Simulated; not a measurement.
Fe2N (P-6m2); start Fe1↑ Fe2↓; collinear moments without spin–orbit coupling.

```
Fe N
1.0
     2.61590    0.00000    0.00000
    -1.30795    2.26544    0.00000
     0.00000    0.00000    4.70994
Fe N
2 1
Direct
  0.66667 0.33333 0.76092
  0.66667 0.33333 0.23908
  0.00000 0.00000 0.50000
```

The source of the geometry is a structure from the Materials Project; atoms and cell stay fixed.

Settings: PBE, 13×13×7 k mesh, Fermi–Dirac smearing of 0.05 eV. PAW means the program on its default frozen-core files. Site moments are integrated in spheres about the atoms. Start moments (μB): Fe1 3, Fe2 -3.

The self-consistent cycle went as follows.

```tsv
iteration	Harris–Foulkes energy less the last (meV)	density residual (eV)	M (μB)	∫|m| (μB)
1	-71.253	3.1e+00	0.0000	4.0492
2	255.555	8.7e-01	0.0000	4.1974
3	178.094	6.0e-01	0.0000	4.0345
4	36.216	8.4e-02	0.0003	3.3877
5	6.353	4.5e-02	-0.0027	2.9169
6	2.996	1.2e-02	0.0123	2.7439
7	-21.350	6.8e-01	-0.0994	2.6420
8	-0.683	4.6e-03	0.0034	2.5509
9	0.141	2.4e-04	-0.0001	2.5875
10	-0.011	4.5e-05	-0.0007	2.5383
11	-0.001	1.5e-05	0.0000	2.5305
12	0.000	1.1e-06	0.0001	2.5269
13	0.000	3.3e-07	0.0000	2.5273
14	0.000	7.8e-08	0.0000	2.5272
```

Site moments (μB): Fe1 1.13, Fe2 -1.13, N3 0.00. Cell moment 0.00 μB.

The runs typed with the search for lower states off end where their start leads. The magnetic state is the one that this cell and start allow. It needn't be the compound's measured order, which may need a larger cell or be absent.

Run time: the run behind this (3 atoms in its input) took 16 s of wall time on 2 threads of Arm Neoverse V1, with a peak memory of 0.46 GiB. The command was `dft run input.yaml --threads 2 --pin off --max-ram 6144MiB --backend cpu --events-out ev --progress --plain --runs-dir out`. The host was shared with other jobs. The program was a development build.
